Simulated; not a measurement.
Structure: a 20-atom cell of CaTiO3 (Pnma) from a materials database, at its r2SCAN minimum. The symmetry is Pnma (No. 62, orthorhombic); conventional cell a = 5.451 Å, b = 7.624 Å, c = 5.361 Å, 11.14 Å³ an atom. Ca is surrounded by 8 O at 2.34–2.66 Å; Ti is surrounded by 6 O at 1.95–1.96 Å; O is surrounded by 2 Ti at 1.95 Å and 2 Ca at 2.34–2.44 Å; O is surrounded by 2 Ti at 1.96 Å and 3 Ca at 2.37–2.66 Å.

4 runs of the program on this cell differ in the functional (and in the settings that go with it). Levels are in eV from each run's valence top; v1 is the last filled band, c1 the first empty one.

Run A, mean stress +4.4 GPa (compression positive):

| point | v4 | v3 | v2 | v1 | c1 | c2 |
| --- | --- | --- | --- | --- | --- | --- |
| Γ | -0.08 | -0.08 | -0.01 | 0.00 | 2.44 | 2.45 |
| X | -0.41 | -0.41 | -0.21 | -0.21 | 3.29 | 3.29 |
| S | -0.30 | -0.30 | -0.30 | -0.30 | 3.71 | 3.71 |

Run B, mean stress 0.0 GPa (compression positive):

| point | v4 | v3 | v2 | v1 | c1 | c2 |
| --- | --- | --- | --- | --- | --- | --- |
| Γ | -0.08 | -0.06 | -0.02 | 0.00 | 2.83 | 2.84 |
| X | -0.42 | -0.42 | -0.20 | -0.20 | 3.67 | 3.67 |
| S | -0.30 | -0.30 | -0.30 | -0.30 | 4.10 | 4.10 |

Run C, mean stress -1.5 GPa (compression positive):

| point | v4 | v3 | v2 | v1 | c1 | c2 |
| --- | --- | --- | --- | --- | --- | --- |
| Γ | -0.11 | -0.08 | -0.02 | 0.00 | 3.92 | 3.95 |
| X | -0.45 | -0.45 | -0.24 | -0.24 | 4.85 | 4.85 |
| S | -0.34 | -0.34 | -0.34 | -0.34 | 5.34 | 5.34 |

Run D, mean stress -1.6 GPa (compression positive):

| point | v4 | v3 | v2 | v1 | c1 | c2 |
| --- | --- | --- | --- | --- | --- | --- |
| Γ | -0.13 | -0.08 | -0.02 | 0.00 | 4.65 | 4.68 |
| X | -0.46 | -0.46 | -0.25 | -0.25 | 5.60 | 5.60 |
| S | -0.36 | -0.36 | -0.36 | -0.36 | 6.09 | 6.09 |

Task: Match the runs to PBE, r2SCAN, HSE06, PBE0.

Result: A is PBE, B is r2SCAN, C is HSE06, D is PBE0. In order of the gap: PBE 2.44, r2SCAN 2.83, HSE06 3.92, PBE0 4.65 eV. The stress vanishes for r2SCAN, which relaxed the cell.

No spin polarisation and no zero-point or thermal motion.

The program warns that its thresholds are loose for a hybrid's stress.

The meshes of the hybrids are coarse, so their gaps aren't converged to the digits shown.

Wall times with 20 atoms in the input: r2SCAN single point, 11 s; PBE band structure, 12 s; r2SCAN relaxation, 28 s; PBE relaxation, 72 s; PBE0 single point, 1.7 min; HSE06 single point, 2.5 min. They ran on one NVIDIA H100 GPU, with 2 threads of AMD EPYC 7R13 (Zen 3). The times give a sense of scale, and aren't a controlled comparison. The hosts were shared, so the times are rough. The program was a development build.
